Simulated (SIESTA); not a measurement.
TiRh3:

```
Rh Ti
1.0
     3.82200    0.00000    0.00000
     0.00000    3.82200    0.00000
     0.00000    0.00000    3.82200
Rh Ti
3 1
Direct
  0.50000 0.50000 0.00000
  0.50000 0.00000 0.50000
  0.00000 0.50000 0.50000
  0.00000 0.00000 0.00000
```

| Item | Value |
| --- | --- |
| Program | SIESTA 5.4.2 |
| Task | single point |
| Functional | PBEsol |
| Potentials or basis | PseudoDojo 0.4 standard (PBEsol files) |
| Basis | DZP (energy shift 0.003 Ry; two zetas on semicore shells) |
| Grid cutoff | 800 Ry |
| Energy shift | 0.003 Ry |
| k mesh | 7 × 7 × 7 |
| Occupations | fermi-dirac, width 0.05 eV |
| Spin | no spin polarisation |

On this cell: pressure -1.7 GPa; largest force zero by symmetry; band gap on the k mesh none (metal or under the smearing width).

The same run follows on a disturbed copy (atoms moved at random, drawn with an rms of 0.05 Å):

```
Rh Ti
1.0
     3.82200    0.00000    0.00000
     0.00000    3.82200    0.00000
     0.00000    0.00000    3.82200
Rh Ti
3 1
Direct
  0.50116 0.48736 0.00175
  0.49646 0.00331 0.49787
  0.99267 0.49497 0.50336
  0.99757 0.99726 0.00407
```

Question: What does the disturbed cell give?

Answer: The energy (extrapolated to zero smearing) moves by +5.9 meV/atom; pressure -1.4 GPa; largest force 0.619 eV/Å; band gap on the k mesh none (metal or under the smearing width).

Forces in eV/Å, atoms in the order of the input:
```
Rh  -0.263  0.523 -0.048
Rh  -0.061 -0.588  0.183
Rh   0.304  0.196 -0.058
Ti   0.020 -0.123 -0.077
```

Stress tensor (GPa, compression positive):
```
-1.42  0.03 -0.03
 0.03 -1.45 -0.18
-0.03 -0.18 -1.35
```

Caveats: the basis of atomic orbitals isn't converged, which shifts pressures, moduli and gaps.

Run times: of two timed runs behind this (PBEsol single point; inputs of 4 atoms), the shorter took 3.1 min of wall time and the longer 3.3 min, on one thread of Arm Neoverse V2. Launch command of the longer: `siesta TiRh3.fdf > TiRh3.out 2>&1`. The hosts were shared with other jobs, which can slow a run.
